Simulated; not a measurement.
Defect calculation, host KCl

Method: DFT PBE, scalar-relativistic, plane waves, PAW. Run with 420 eV cutoff, 2×2×2 k-mesh, shifted by half a step, Gaussian smearing of 0.01 eV, collinear spin in charge 0 alone.

Host crystal, relaxed:

```
K Cl
1.0
     0.00000    3.18885    3.18885
     3.18885    0.00000    3.18885
     3.18885    3.18885    0.00000
K Cl
1 1
Direct
  0.00000 0.00000 0.00000
  0.50000 0.50000 0.50000
```

Supercell of 32 atoms, rows in host cell vectors: -3 1 1; 1 -3 1; 1 1 1. Atoms relax at the host's cell, keeping the symmetry that the supercell leaves at the site. The cell is small, so energies carry finite-size errors of tenths of an eV. The host's Kohn–Sham gap is 5.05 eV. Atoms are taken from and returned to the elements' standard states. Charged cells are corrected for image charges with the computed static dielectric tensor (mean 5.6) and aligned with the host's potential at far atoms (alignment terms reach 0.16 eV; the program doubts the alignment in some charges, where it is up to 0.09 eV). No band-filling term is added, and the Fermi level counts from the host's valence band top.

The defect is a foreign atom on a K site at (0.000, 0.000, 0.000) of the host cell.

```json
{"charge": "+1", "E_f at the valence band top (eV)": "-3.97", "over the neutral state (eV)": "-5.13", "moment (μB)": "0.00", "largest move (Å)": "0.37", "atoms near the site": "6 Cl at 2.82 Å"}
{"charge": "0", "E_f at the valence band top (eV)": "1.16", "over the neutral state (eV)": "0.00", "moment (μB)": "0.50", "largest move (Å)": "0.37", "atoms near the site": "6 Cl at 2.82 Å"}
{"charge": "-1", "E_f at the valence band top (eV)": "7.04", "over the neutral state (eV)": "5.88", "moment (μB)": "0.00", "largest move (Å)": "0.38", "atoms near the site": "6 Cl at 2.81 Å"}
```

Among the charges computed the stable one is +1 at the valence band top and stays so across the gap. In charge 0, -1 the extra carrier would gain by moving to a band edge of the host, so it isn't bound in the gap. In charge 0, -1 the cell has partly filled bands: a level of the defect may be part filled, the carrier may sit in the host's bands, or levels may cross between the k points, so transitions that involve it are doubtful. Without the alignment that the program doubts, the level (+1/0) would lie at 5.05 eV, inside the gap, so these runs don't decide whether the defect changes charge there. Fractional moments come from partly filled bands of the small cell.

Question: Which element is it? Judge by the nearest distance in charge 0 and covalent radii.
A. As
B. Ca
C. P
D. Te
E. S

Answer: B. The nearest neighbour is Cl at 2.82 Å, and the summed covalent radii with Cl are 2.21 Å for As, 2.78 Å for Ca, 2.09 Å for P, 2.07 Å for S, 2.40 Å for Te, so Ca fits best. Bonds can miss such sums by a tenth of an ångström or more.

Time and hardware: 7 of the runs behind this needed 4 s to 1.7 min of wall time each (median 5.9 s), on 1 to 4 threads of Arm Neoverse V1 (where recorded). Of these: PBE single point, 5.5 s on 4 threads; PBE relaxation (3 runs), 17 s to 1.7 min each on 4 threads. Launch command of the longest: `dft run input.yaml --threads 4 --pin off --max-ram 6144MiB --backend cpu --events-out ev --progress --plain --runs-dir out`. The times give a sense of scale, and aren't a controlled comparison. Some machines were shared with other jobs. The program was a development build.
